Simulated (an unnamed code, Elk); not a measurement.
**How settings move the results for LuSe**

```xyz
2
Lattice="0.0000 2.7880 2.7880 2.7880 0.0000 2.7880 2.7880 2.7880 0.0000" Properties=species:S:1:pos:R:3 pbc="T T T"
Lu    0.0000    0.0000    0.0000
Se    2.7880    2.7880    2.7880
```

Atoms are numbered in the order listed.

The conventional cell has a = 5.576 Å, b = 5.576 Å, c = 5.576 Å, α = 90.00°, β = 90.00°, γ = 90.00°. Lu (atom 1) is surrounded by 6 Se at 2.79 Å. Se (atom 2) has 6 Lu at 2.79 Å as nearest neighbours.

The cell is COD entry 1538176, as deposited and not checked against the literature; nothing was relaxed.

No spin–orbit coupling, which matters for the heavy atoms here.

Sphere radii of the base run: Lu 2.61, Se 2.24 bohr.

Method: Elk 11.2.3 with local patches, DFT, PBE, all-electron APW+lo, Dirac cores, scalar-relativistic bands.

Sampling and basis: a Γ-centred 9×9×9 k mesh, Fermi–Dirac smearing of 0.0272 eV, R·Kmax = 8 on the mean sphere radius, lmax = 10, no spin polarisation; the unnamed code's LAPW agrees with Elk's plain run of this crystal in finding no gap (where the two part, Elk's levels and gaps are left out). One setting is then changed at a time.

| basis extension | free energy less the base's (meV/atom) | Lu1 1s below the Fermi level (eV) | charge in the sphere of Lu1 (e) | loops | basis size at Γ |
| --- | --- | --- | --- | --- | --- |
| as above (base) | 0.0 | 63161.97 | 68.982 | 16 | 223 |
| nxlo = 1 | -2.0 | 63161.97 | 68.982 | 16 | 239 |
| conduction local orbitals added | -1.8 | 63161.97 | 68.982 | 15 | 339 |
| nxoapwlo = 1 (LAPW in place of APW) | ? | 63161.92 | 68.981 | 17 | 223 |
| nxlo = 2 with conduction local orbitals | ? | 63161.97 | 68.982 | 15 | 375 |
| linearisation energies follow the Fermi level | 0.0 | 63161.97 | 68.982 | 19 | 223 |

What belongs in the row "nxlo = 2 with conduction local orbitals", column "free energy less the base's (meV/atom)"?

-3.5.

Fill in "free energy less the base's (meV/atom)" for the row "nxoapwlo = 1 (LAPW in place of APW)".

22.1.

Wall times with 2 atoms in the input: unnamed code, 34 s, on one thread of Arm Neoverse N1 (where recorded). Some hosts were shared, so the times are rough. The unnamed code was a development build.
